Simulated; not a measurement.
**CaHg: straining the crystal, uniaxial strain along a**

The task here is to estimate one member of a computed series from the others.

Program: an electronic-structure code. Level of theory: DFT PBE, scalar-relativistic, plane waves, PAW. These are calculated values, not measurements.

2 further runs of the same task are left out: 2 set aside as unsound or not needed.

**The starting structure**

The structure is cubic, space group Pm-3m (No. 221). Conventional cell: a = 3.800 Å, b = 3.800 Å, c = 3.800 Å, α = 90.00°, β = 90.00°, γ = 90.00°. Ca (site symmetry m-3m) is surrounded by 8 Hg at 3.29 Å. Hg (site symmetry m-3m) is surrounded by 8 Ca at 3.29 Å.

Coordinates:

```xyz
2
Lattice="3.7995 0.0000 0.0000 0.0000 3.7995 0.0000 0.0000 0.0000 3.7995" Properties=species:S:1:pos:R:3 pbc="T T T"
Ca    0.0000    0.0000    0.0000
Hg    1.8998    1.8998    1.8998
```

It goes back to an entry of the Materials Project, which need not be the stable form.

This cell was relaxed beforehand with the same method: volume 27.43 Å³/atom, gap on the mesh none (metal).

The unstrained cell comes from an earlier run at this level (2 atoms, E(σ→0) -15631.4332 eV, gap none (metal)).

Set-up of the first run:

Contents of input.yaml:

```yaml
crystal:
  lattice:
    - [3.7235146351, 0.0, 0.0]
    - [0.0, 3.8185022534, 0.0]
    - [0.0, 0.0, 3.8185022534]
  atoms:
    - { symbol: Ca, position: [0.0, 0.0, 0.0] }
    - { symbol: Hg, position: [0.5, 0.5, 0.5] }
basis:
  ecutwfc: 420
kpoints:
  mp_grid: { grid: [12, 12, 12] }
hamiltonian:
  xc: pbe
scf:
  occupations: { method: gaussian, width: 0.1 }
output:
  forces: true
  stress: true
  eigenvalues: true
relax:
  adjacent_minimum: "off"
  f_tol: 0.008
  max_steps: 40
  cell: { stress_tol: 0.05, fix: [a, angles] }
```

Among the steps run: Strain -2.0 %; Strain +2.0 %; The cell strained by -4.0 %; Strain +4.0 %; At -6.0 %; The cell strained by +6.0 %.

One table of the session follows, with a row left open; its other results are not shown here.

Lengths are those of the vectors of the cell that was run; stresses in GPa:

| strain (%) | ΔE (meV/atom) | a (Å) | b (Å) | c (Å) |
| --- | --- | --- | --- | --- |
| -6.0 | 13.1 | 3.572 | 3.873 | 3.873 |
| -4.0 | 4.4 | 3.648 | 3.851 | 3.851 |
| -2.0 | 0.7 | 3.724 | 3.829 | 3.829 |
| +0.0 | 0.0 | 3.800 | 3.800 | 3.800 |
| +2.0 | 0.6 | 3.875 | 3.770 | 3.770 |
| +4.0 | ? | ? | ? | ? |
| +6.0 | 7.3 | 4.027 | 3.721 | 3.721 |

Q: Estimate the row for strain (%) = +4.0 from the others.

Worked estimate for «ΔE (meV/atom)». A straight line through the neighbours (2.0, 0.6) and (6.0, 7.3) gives 0.6 + (7.3 − 0.6) × (4.0 − 2.0) / (6.0 − 2.0) = 4.0; a parabola fitted to 3 rows on both sides gives 3.0.

The run gave: ΔE (meV/atom): 2.9; a (Å): 3.951; b (Å): 3.745; c (Å): 3.745. In «ΔE (meV/atom)» the line misses by +1.1 and the parabola by +0.1.

ΔE is over the unstrained cell. Stress in GPa, positive in compression, on the Cartesian axes of the input. 

Wall time of the runs with 2 atoms in the input: PBE single point, 4.4 s on one thread; PBE cell relaxation (7 runs), 10 to 45 s each on 1 to 2 threads. They ran on Arm Neoverse V1 (where recorded). This isn't a like-for-like benchmark. Some hosts were shared, so the times are rough. The program was a development build.
